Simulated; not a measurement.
## Cs₂GeF₆, relaxation

The input file (plane waves):

```yaml
crystal:
  lattice:
    - [0.0, 4.477449, 4.477449]
    - [4.477449, 0.0, 4.477449]
    - [4.477449, 4.477449, 0.0]
  atoms:
    - { symbol: Ge, position: [0.0, 0.0, 0.0] }
    - { symbol: Cs, position: [0.25, 0.25, 0.25] }
    - { symbol: Cs, position: [0.75, 0.75, 0.75] }
    - { symbol: F, position: [0.8, 0.2, 0.2] }
    - { symbol: F, position: [0.2, 0.8, 0.2] }
    - { symbol: F, position: [0.2, 0.8, 0.8] }
    - { symbol: F, position: [0.8, 0.2, 0.8] }
    - { symbol: F, position: [0.2, 0.2, 0.8] }
    - { symbol: F, position: [0.8, 0.8, 0.2] }
  symmetry: { tolerance: 0.0003 }
kpoints:
  mp_grid: { grid: [5, 5, 5], shift: [0, 0, 0] }
magnetization:
  spin_polarized: false
scf:
  occupations: { method: gaussian, width: 0.2848 }
  lower_state_search: "off"
hamiltonian:
  pseudopotentials: { kind: paw }
  xc: r2scan
basis:
  ecutwfc: 500
  fft_grid_basis: typed
relax:
  max_steps: 60
output:
  forces: true
  stress: true
  eigenvalues: true
  bader: true
  populations: true
  elf: true
  write_potential: true
  volumetric_format: npy
  dos:
    e_range: [-12, 8]
    de: 0.05
    projected: { site_lists: { Cs: [Cs], F: [F], Ge: [Ge] } }
  write_density: true
checkpoint:
  read: saved_state
```

The command:

```bash
dft run input.yaml --threads 2 --pin off --max-ram 3584MiB --backend cpu --events-out ev --progress --plain --runs-dir out
```

Origin of the cell: a database entry, scaled a little.

The saved state is a converged single point of the same cell.

Steps:

| step | ΔF (meV/atom) | max force component (eV/Å) | SCF iterations | step was |
| --- | --- | --- | --- | --- |
| 1 | 0.0 | 0.420 | 6 | accepted |
| 2 | -1.8 | 0.186 | 4 | accepted |
| 3 | -2.2 | 0.005 | 4 | accepted |
| 4 | -2.2 | 0.005 | 3 | accepted |

Step 1, with forces in eV/Å:

```xyz
9
Lattice="0.000 4.477 4.477 4.477 0.000 4.477 4.477 4.477 0.000" Properties=species:S:1:pos:R:3:forces:R:3 pbc="T T T" step=1
Ge    0.000    0.000    0.000    0.000    0.000    0.000
Cs    2.239    2.239    2.239    0.000    0.000    0.000
Cs    6.716    6.716    6.716    0.000    0.000    0.000
F     1.791    4.477    4.477    0.420    0.000    0.000
F     4.477    1.791    4.477    0.000    0.420    0.000
F     7.164    4.477    4.477   -0.420    0.000    0.000
F     4.477    7.164    4.477    0.000   -0.420    0.000
F     4.477    4.477    1.791    0.000    0.000    0.420
F     4.477    4.477    7.164    0.000    0.000   -0.420
```

Step 2, with forces in eV/Å:

```xyz
9
Lattice="0.000 4.477 4.477 4.477 0.000 4.477 4.477 4.477 0.000" Properties=species:S:1:pos:R:3:forces:R:3 pbc="T T T" step=2
Ge    0.000    0.000    0.000    0.000    0.000    0.000
Cs    2.239    2.239    2.239    0.000    0.000    0.000
Cs    6.716    6.716    6.716    0.000    0.000    0.000
F     1.800    4.477    4.477    0.186    0.000    0.000
F     4.477    1.800    4.477    0.000    0.186    0.000
F     7.155    4.477    4.477   -0.186    0.000    0.000
F     4.477    7.155    4.477    0.000   -0.186    0.000
F     4.477    4.477    1.800    0.000    0.000    0.186
F     4.477    4.477    7.155    0.000    0.000   -0.186
```

Step 4, with forces in eV/Å:

```xyz
9
Lattice="0.000 4.477 4.477 4.477 0.000 4.477 4.477 4.477 0.000" Properties=species:S:1:pos:R:3:forces:R:3 pbc="T T T" step=4
Ge    0.000    0.000    0.000    0.000    0.000    0.000
Cs    2.239    2.239    2.239    0.000    0.000    0.000
Cs    6.716    6.716    6.716    0.000    0.000    0.000
F     1.807    4.477    4.477    0.005    0.000    0.000
F     4.477    1.807    4.477    0.000    0.005    0.000
F     7.148    4.477    4.477   -0.005    0.000    0.000
F     4.477    7.148    4.477    0.000   -0.005    0.000
F     4.477    4.477    1.807    0.000    0.000    0.005
F     4.477    4.477    7.148    0.000    0.000   -0.005
```

```
Free energy lowered by  : 2.2 meV/atom
Final pressure          : 0.20 GPa
Relaxation steps listed : 4
Gap on the mesh         : 7.40 eV
```

Caveats: the SCF threshold is looser than advised for a stress; the exchange-correlation potential is rough where the density is thin; the relaxation held the start's symmetry, so the end may be a saddle point; wide smearing.

The run took 61 s on 2 threads of Arm Neoverse V1 (shared host), peak memory 1 GiB, from a saved density.
